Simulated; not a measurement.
Runs of the program on NiS (Millerite). Symmetry: R3m, No. 160, trigonal system. The conventional cell has a = 9.619 Å, b = 9.619 Å, c = 3.150 Å, α = 90.00°, β = 90.00°, γ = 120.00°. Ni (site symmetry m) is surrounded by 5 S at 2.26 to 2.38 Å and 2 Ni at 2.53 Å. Around S (site symmetry m) lie 5 Ni at 2.26 to 2.38 Å.

```tsv
task	level	U	cell	cutoff (eV)	hubbard projectors	double counting	points for each segment of the path	gap on the mesh (eV)	pressure (GPa)	moment (μB)	relaxed volume (Å³/atom)	largest force (eV/Å)
relaxation of cell and atoms	BLYP	-	relaxed	420	-	-	-	none	0.0	0.00	14.91	-
relaxation of cell and atoms	PBEsol	-	relaxed	420	-	-	-	none	0.0	0.00	13.18	-
relaxation of cell and atoms	PBEsol+U	Ni d U = 1 eV	relaxed	420	ortho-atomic (the default)	fll (the default)	-	none	0.0	0.00	13.18	-
relaxation of cell and atoms	PBEsol+D4	-	relaxed	420	-	-	-	none	0.0	0.00	12.95	-
relaxation of cell and atoms	LDA	-	relaxed	420	-	-	-	-	0.0	0.00	(b)	-
band structure	r2SCAN	-	as given	500	-	-	14	none	-4.0	0.00	-	0.21
band structure	LDA	-	as given	420	-	-	14	none	-11.9	0.00	-	0.26
relaxation of cell and atoms	PBEsol+U	Ni d U = 2 eV	relaxed	420	ortho-atomic (the default)	fll (the default)	-	none	0.0	0.00	13.18	-
band structure	BLYP	-	as given	420	-	-	14	none	7.3	0.00	-	0.14
band structure	PBEsol	-	as given	420	-	-	14	none	-7.9	0.00	-	0.18
relaxation of cell and atoms	BLYP+D4	-	relaxed	420	-	-	-	none	0.0	0.00	13.83	-
relaxation of cell and atoms	BLYP+D3(BJ)	-	relaxed	420	-	-	-	-	0.0	0.00	(a)	0.01
```

Alike in all rows: potentials or basis built-in PAW; spin collinear, ferromagnetic start; k mesh 9 × 9 × 9; smearing fermi-dirac 0.05 eV.

Question: Estimate the missing entries.

Answer: (a) 13.76; (b) 12.81.

Caveats: the PAW data sets come from PBE, with cores solved anew for the run's functional, which leaves a small shift of forces and pressure; the plane-wave basis is chosen anew once the cell has moved, so the energies of steps on either side of that aren't comparable (some runs); the potentials were made for another functional, which shifts forces and pressure (some runs); the magnetic or orbital state may not be the lowest (some runs); pairwise dispersion overbinds metals, which lowers pressure and volume (some runs).

A k mesh can miss the band edges.

A gap of «none» marks a metal or a gap under the smearing width.

Not every run made on this cell is shown here.

Cost: 12 timed runs behind this (inputs of 6 atoms) needed 37 s to 7.2 min of wall time each (median 2.6 min), on 2 threads of various AMD EPYC, Arm Neoverse and Intel Xeon processors. Of these: BLYP band structure, 37 s; PBEsol band structure, 63 s; r2SCAN band structure, 2.1 min; BLYP+D3(BJ) cell relaxation, 2.7 min; BLYP+D4 cell relaxation, 3.4 min; PBEsol+U cell relaxation (2 runs), 6.6 to 7.2 min each. Launch command: `dft run input.yaml --threads 2 --pin off --max-ram 5632MiB --backend cpu --events-out ev --progress --plain --runs-dir out`. This isn't a like-for-like benchmark. The hosts were shared, so the times are rough. The program was a development build.
